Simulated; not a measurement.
Runs of the program on Ta2C. Symmetry: P-3m1, No. 164, trigonal system. Conventional cell: a = 3.106 Å, b = 3.106 Å, c = 4.946 Å, α = 90.00°, β = 90.00°, γ = 120.00°. Ta (site symmetry 3m) is surrounded by 3 C at 2.18 Å. C (site symmetry -3m) is surrounded by 6 Ta at 2.18 Å.

```csv
task,level,potentials or basis,U,cell,k mesh,smearing,hubbard projectors,double counting,points for each segment of the path,mesh quality,gap on the mesh (eV),largest force (eV/Å)
density of states,LDA+D3(BJ)+U,built-in PAW,Ta d U = 2 eV,"atoms moved at random, drawn with an rms of 0.02 Å",10 × 10 × 6,tetrahedron,ortho-atomic (the default),fll (the default),-,not flagged,none,0.74
relaxation of cell and atoms,PBE0,built-in PAW,-,relaxed,6 × 6 × 4,fermi-dirac 0.05 eV,-,-,-,coarse,none,-
band structure,HSE06,built-in PAW,-,as given,6 × 6 × 4,fermi-dirac 0.05 eV,-,-,4,coarse,none,(a)
single point,PBE0,built-in PAW,-,as given,6 × 6 × 4,fermi-dirac 0.05 eV,-,-,-,coarse,none,0.30
single point,PBE0+D3(BJ)+ATM,built-in PAW polarizable,-,as given,6 × 6 × 3,fermi-dirac 0.05 eV,-,-,-,coarse,none,0.30
```

Alike in all rows: no spin polarisation; cutoff (eV) 420.

Task: Estimate the missing entries.

Result: (a) 0.27.

Caveats: some runs use coarse meshes; the PAW data sets come from PBE, with cores solved anew for the run's functional, which leaves a small shift of forces and pressure; U without spin polarisation on a metal has little footing (some runs); the U is typed as a test and isn't derived for this compound (some runs); the plane-wave basis is chosen anew once the cell has moved, so the energies of steps on either side of that aren't comparable (some runs).

A k mesh can miss the band edges, and the runs leave out spin-orbit coupling on Ta.

A gap of «none» marks a metal or a gap under the smearing width.

Not every run made on this cell is shown here.

Cost: 5 timed runs behind this (inputs of 3 atoms) needed 15 to 72 s of wall time each (median 50 s), on 1 to 2 threads of various AMD EPYC, Arm Neoverse and Intel Xeon processors, plus one NVIDIA H100 GPU for 3 of the runs. For example: PBE0 single point, 29 s on one NVIDIA H100 GPU, with 2 threads; HSE06 band structure, 50 s on one NVIDIA H100 GPU, with 2 threads; PBE0 cell relaxation, 72 s on one NVIDIA H100 GPU, with 2 threads. This isn't a like-for-like benchmark. The hosts were shared with other jobs. The program was a development build.
